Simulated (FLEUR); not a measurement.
# PdRh (R-3m) in FLEUR: single point with PBEsol

Aim: the single point of PdRh with PBEsol.

Program: FLEUR MaX-R8.1 (later development tree). These are calculated values, not measurements. Logs are shortened: lines on timing, memory, paths and dates and some standing lists are left out, and cuts for length are marked.

## 1. The structure

Symmetry: R-3m, No. 166, trigonal system. Conventional cell: a = 2.758 Å, b = 2.758 Å, c = 13.486 Å, α = 90.00°, β = 90.00°, γ = 120.00°. Pd (site symmetry -3m) has 6 Rh at 2.75 Å and 6 Pd at 2.76 Å as nearest neighbours. Around Rh (site symmetry -3m) lie 6 Pd at 2.75 Å and 6 Rh at 2.76 Å.

The cell comes from a database or a generator and needn't be the stable form of this composition.

## 2. Single point, PBEsol

inp.xml reads:

```xml
<?xml version="1.0" encoding="UTF-8" standalone="no"?>
<fleurInput fleurInputVersion="0.39">
   <comment>
      PdRh                                                                                                
   </comment>
   <calculationSetup>
      <cutoffs Kmax="4.19" Gmax="13.0" GmaxXC="13.0" numbands="0"/>
      <scfLoop itmax="60" minDistance="0.00001" maxIterBroyd="15" imix="Anderson" alpha="0.05" precondParam="0.0" spinf="2.0" sdNocoIR="T"/>
      <coreElectrons ctail="T" frcor="F" kcrel="0" coretail_lmax="0"/>
      <xcFunctional name="PBEs" relativisticCorrections="F"/>
      <magnetism jspins="1"/>
      <soc l_soc="F" theta="0.0" phi="0.0" spav="F"/>
      <expertModes spex="0" secvar="F"/>
      <geometryOptimization l_f="T" forcealpha="1.0" forcemix="BFGS" epsdisp="0.0005" epsforce="0.0002"/>
      <ldaU l_linMix="F" mixParam="0.05" spinf="1.0"/>
   </calculationSetup>
   <cell>
      <bzIntegration valenceElectrons="35.0" mode="hist" fermiSmearingEnergy="0.00183747">
         <kPointListSelection listName="default-1"/>
         <!-- k-points included here -->
         <xi:include xmlns:xi="http://www.w3.org/2001/XInclude" href="kpts.xml"> </xi:include>
      </bzIntegration>
      <!-- symmetry operations included here -->
      <xi:include xmlns:xi="http://www.w3.org/2001/XInclude" href="sym.xml"> </xi:include>
      <bulkLattice scale="1.0">
         <bravaisMatrix>
            <row-1>    2.6063385657286111     1.5047702725715142     8.4947838988907094</row-1>
            <row-2>   -2.6063385657286111     1.5047702725715142     8.4947838988907094</row-2>
            <row-3>    0.0000000000000000    -3.0095405451430284     8.4947838988907094</row-3>
         </bravaisMatrix>
      </bulkLattice>
   </cell>
   <atomSpecies>
[... 17 lines left out ...]
      <species name="Rhodium (Rh)" element="Rh" atomicNumber="45">
         <mtSphere radius="2.34" gridPoints="797" logIncrement="0.016"/>
         <atomicCutoffs lmax="10" lnonsphr="10"/>
         <electronConfig flipSpins="F">
            <coreConfig>(1s1/2) (2s1/2) (2p1/2) (2p3/2) (3s1/2) (3p1/2) (3p3/2) (3d3/2) (3d5/2)</coreConfig>
            <valenceConfig>(4s1/2) (4p1/2) (4p3/2) (5s1/2) (4d3/2) (4d5/2)</valenceConfig>
            <stateOccupation state="(5s1/2)" spinUp="0.500000" spinDown="0.500000"/>
            <stateOccupation state="(4d3/2)" spinUp="1.600000" spinDown="1.600000"/>
            <stateOccupation state="(4d5/2)" spinUp="2.400000" spinDown="2.400000"/>
         </electronConfig>
         <energyParameters s="5" p="5" d="4" f="4"/>
         <lo type="SCLO" l="0" n="4" eDeriv="0"/>
         <lo type="SCLO" l="1" n="4" eDeriv="0"/>
         <lo type="SCLO" l="1" n="4" eDeriv="1"/>
         <lo type="SCLO" l="2" n="4" eDeriv="2"/>
         <lo type="SCLO" l="3" n="4" eDeriv="2"/>
      </species>
   </atomSpecies>
   <atomGroups>
      <atomGroup species="Palladium (Pd)">
         <relPos label="                   1">.0000000000 .0000000000 .0000000000</relPos>
         <force calculate="T" relaxXYZ="TTT"/>
      </atomGroup>
      <atomGroup species="Rhodium (Rh)">
         <relPos label="                   2">1.000/2.000 1.000/2.000 1.000/2.000</relPos>
         <force calculate="T" relaxXYZ="TTT"/>
      </atomGroup>
   </atomGroups>
   <output dos="F" band="F" slice="F">
      <checks vchk="F" cdinf="F"/>
      <bandDOS minEnergy="-.5*Htr" maxEnergy="0.5*Htr" sigma="0.015" storeEVData="T"/>
      <vacuumDOS vacdos="F" integ="F" star="F" nstars="0" locx1="0.0" locy1="0.0" locx2="0.0" locy2="0.0" nstm="0" tworkf="0.0"/>
      <unfoldingBand unfoldBand="F" supercellX="1" supercellY="1" supercellZ="1"/>
      <plotting iplot="0" polar="F">
         <plot TwoD="T" vec1="  1.0  0.0  0.0" vec2="  0.0  1.0  0.0" vec3="  0.0  0.0  1.0" zero="  0.0  0.0  0.0" file="plot"/>
      </plotting>
      <chargeDensitySlicing numkpt="0" minEigenval="0.0" maxEigenval="0.0" nnne="0" pallst="F"/>
      <specialOutput eonly="F"/>
      <moessbauerParams electricFieldGradient="T" isomerShift="T" coreHyperfine="T" valenceHyperfine="T"/>
      <magneticCircularDichroism mcd="F" energyLo="-10.0" energyUp="0.0"/>
   </output>
  <!-- We include the file relax.xml here to enable relaxations (see documentation) -->
  <xi:include xmlns:xi="http://www.w3.org/2001/XInclude" href="relax.xml"> <xi:fallback/> </xi:include>
</fleurInput>
```

crystal.txt reads:

```
PdRh
&input cartesian=F /
1.3792149729  0.7962901359  4.4952460509
-1.3792149729  0.7962901359  4.4952460509
0.0000000000  -1.5925802718  4.4952460509
1.8897261246
1.0 1.0 1.0

2
46 0.0000000000  0.0000000000  0.0000000000
45 0.5000000000  0.5000000000  0.5000000000

&kpt div1=11 div2=11 div3=11 gamma=T /
```

Potentials or basis: all-electron, FLAPW.

On the command line:

```console
$ inpgen -f crystal.txt -profile fastHighL
$ # inp.xml edited to the form shown
$ fleur_MPI
```

The program printed:

```text
Welcome to FLEUR        (www.flapw.de)
      MaX-Release 8.1          (www.max-centre.eu)

 ========== k-point set info ==========
 Selected k-point list: default-1
 k-point list type: mesh
 11 x 11 x 11
 Number of k points: 146

 ------------Calculation Setup---------------------------
 Number of MPI-tasks      :            1
 Number of PE/node        :            1
 Number of OMP-threads    :            1
 Most efficient MPI parallelization for:
           1           2          73         146
 Additional eigenvalue parallelization possible
 Number of basis functions:          331
 Approximate size of matrices (H+S) per k-point:         0.002 GB
 --------------------------------------------------------
 Iteration:     1   Distance:      16.73273292 me/bohr^3
 Iteration:     2   Distance:      14.51886273 me/bohr^3
 Iteration:     3   Distance:       5.39240439 me/bohr^3
 Iteration:     4   Distance:       4.74938073 me/bohr^3
 Iteration:     5   Distance:       5.13258016 me/bohr^3
 Iteration:     6   Distance:       0.97191535 me/bohr^3
 Iteration:     7   Distance:       0.89906693 me/bohr^3
 Iteration:     8   Distance:       0.09890223 me/bohr^3
 Iteration:     9   Distance:       0.11033414 me/bohr^3
 Iteration:    10   Distance:       0.02834502 me/bohr^3
 Iteration:    11   Distance:       0.01588816 me/bohr^3
 Iteration:    12   Distance:       0.01106412 me/bohr^3
 Iteration:    13   Distance:       0.00182448 me/bohr^3
 Iteration:    14   Distance:       0.00155458 me/bohr^3
 Iteration:    15   Distance:       0.00021917 me/bohr^3
 Iteration:    16   Distance:       0.00013788 me/bohr^3
 Iteration:    17   Distance:       0.00011833 me/bohr^3
 Iteration:    18   Distance:       0.00004991 me/bohr^3
 Iteration:    19   Distance:       0.00001655 me/bohr^3
 Iteration:    20   Distance:       0.00000385 me/bohr^3

 ********************************************************************
 Run finished successfully
 Stop message:
   Structural relaxation: Done
 ********************************************************************
```

Run time: 5.9 min. Hardware: 1 thread of Arm Neoverse V2, shared host; peak memory 0.09 GiB.

What came out:

```
Free energy                                           : -267420.4690 eV
Band gap on the k mesh                                : none (metal or under the smearing width)
Valence electrons inside the program's atomic spheres : Pd 16.39; Rh 15.21 (radii Pd 2.34, Rh 2.34 bohr)
```

Core levels (eV from the Fermi level):
| atom | levels |
| --- | --- |
| 1 Pd | 1s1/2 -24138.4, 2s1/2 -3523.2, 2p1/2 -3268.5, 2p3/2 -3109.2, 3s1/2 -634.5, 3p1/2 -533.9, 3p3/2 -506.2, 3d3/2 -328.0, 3d5/2 -322.5 |
| 2 Rh | 1s1/2 -23009.3, 2s1/2 -3332.1, 2p1/2 -3085.3, 2p3/2 -2940.9, 3s1/2 -592.1, 3p1/2 -495.5, 3p3/2 -470.7, 3d3/2 -299.5, 3d5/2 -294.6 |
